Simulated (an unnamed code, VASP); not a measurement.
## Two plane-wave programs on Si2Ni

```
Si Ni
1.0
     0.00000   -2.69570   -2.69570
     0.00000    2.69570   -2.69570
     5.39141    0.00000    0.00000
Si Ni
4 2
Direct
  0.00000 0.50000 0.75000
  0.50000 0.00000 0.25000
  0.00000 0.50000 0.25000
  0.50000 0.00000 0.75000
  0.50000 0.50000 0.50000
  0.00000 0.00000 0.00000
```

Alike in both runs: task single point; functional PBEsol; k mesh 10 × 10 × 6; occupations gaussian, width 0.15 eV; no spin polarisation.

|  | VASP | unnamed code |
| --- | --- | --- |
| version | VASP 6.6.1 | unnamed code |
| potentials or method | VASP PAW PBE potentials, release 64 (Si, Ni) | scalar-relativistic, plane waves, PAW |
| plane-wave cutoff (eV) | 520 | 420 |
| valence electrons in the cell | 36 | 52 |

The unnamed code gave:

- gap on the k mesh at the Fermi level (eV): none
- pressure (GPa): 0.1

Question: What did VASP give for the same quantities?

Answer: gap on the k mesh at the Fermi level (eV): none; pressure (GPa): 0.2.

A gap of «none» marks a metal or a gap that the smearing closes. The two sets of potentials don't hold the same shells in valence.

Caveats: the PAW data sets were made with another functional, which shifts forces and pressure a little (VASP); the run breaks the cell's symmetry a little (VASP). Spin polarisation is off, so any magnetic state and its effect on volume and gap are missing.

How long it took:

|  | VASP | unnamed code |
| --- | --- | --- |
| wall time | not given | 4.2 s |
| run on | 1 core | 2 threads |
| processor | Intel Xeon 6975P-C (Granite Rapids) | Intel Xeon 6975P-C (Granite Rapids) |
| launch command | `mpirun -np 1 vasp_std > vasp.out` | `dft run input.yaml --threads 2 --pin off --max-ram 5120MiB --backend cpu --events-out ev --progress --plain --runs-dir out` |

Each run was timed once on a shared host, so it is rough. A time includes anything else that the run computed. The unnamed code was a development build.
